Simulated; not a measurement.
Ta2Sn2O7: 181Ta nuclear quadrupole resonance

Cell: a COD entry, taken as it stands.

Space group Fd-3m:1 (No. 227); a = 10.4700 Å.

```
site  Wyckoff  site symmetry       x       y       z
  Ta      16d           .-3m  0.1250  0.1250  0.6250
  Sn      16c           .-3m  0.6250  0.6250  0.1250
  O9       8a           -43m  0.5000  0.5000  0.0000
 O11      48f           2.mm  0.2000  0.5000  0.0000
```

One atom of each set is listed; the run and its k-mesh use a cell of 22 atoms with edges of 7.40, 7.40, 7.40 Å.

Computed with an electronic-structure code: DFT, PBE, plane waves and PAW, scalar-relativistic, 420 eV cutoff, Γ-centred 4×4×4 k-points, Fermi–Dirac smearing 0.01 eV.

181Ta: I = 7/2, Q = 3170 mb (year-2017 value). Static lattice, zero field.

Question: The simulated lines lie at 105.0, 210.1, 315.1 MHz. What are |C_Q|, η and |V_zz| at Ta?

Answer: For I = 7/2 and η = 0 the lines are |C_Q|/14 times 1, 2 and 3; η shifts the lowest up most. Here |C_Q| = 1471 MHz, η = 0.00 and |V_zz| = 19.19 × 10²¹ V/m². The calculation gives V_zz positive; the lines don't show the sign. The site has 6 O at 2.01 Å.

An axis of threefold or higher order runs through Ta, so V_zz lies along it and η is zero.

At this cell the PBE pressure is 7 GPa, so with PBE the cell would grow if it were relaxed. The largest force is 1.1 eV/Å, so the atoms aren't at the calculated equilibrium and relaxing them would move these values. Without spin–orbit coupling the gradients at and beside Ta can be off by some per cent, at some sites by more. With these PAW files V_zz is typically within 2 to 3 % of all-electron values, but misses above 10 % occur on Ta.

Cost: the run behind this (22 atoms in its input) took 19 s on 4 threads of Arm Neoverse N1, with a peak memory of 1.2 GiB. The command was `dft run input.yaml --threads 4 --pin off --max-ram 8192MiB --backend cpu --events-out ev --progress --plain --runs-dir out`. The host was shared with other jobs. The program was a development build.
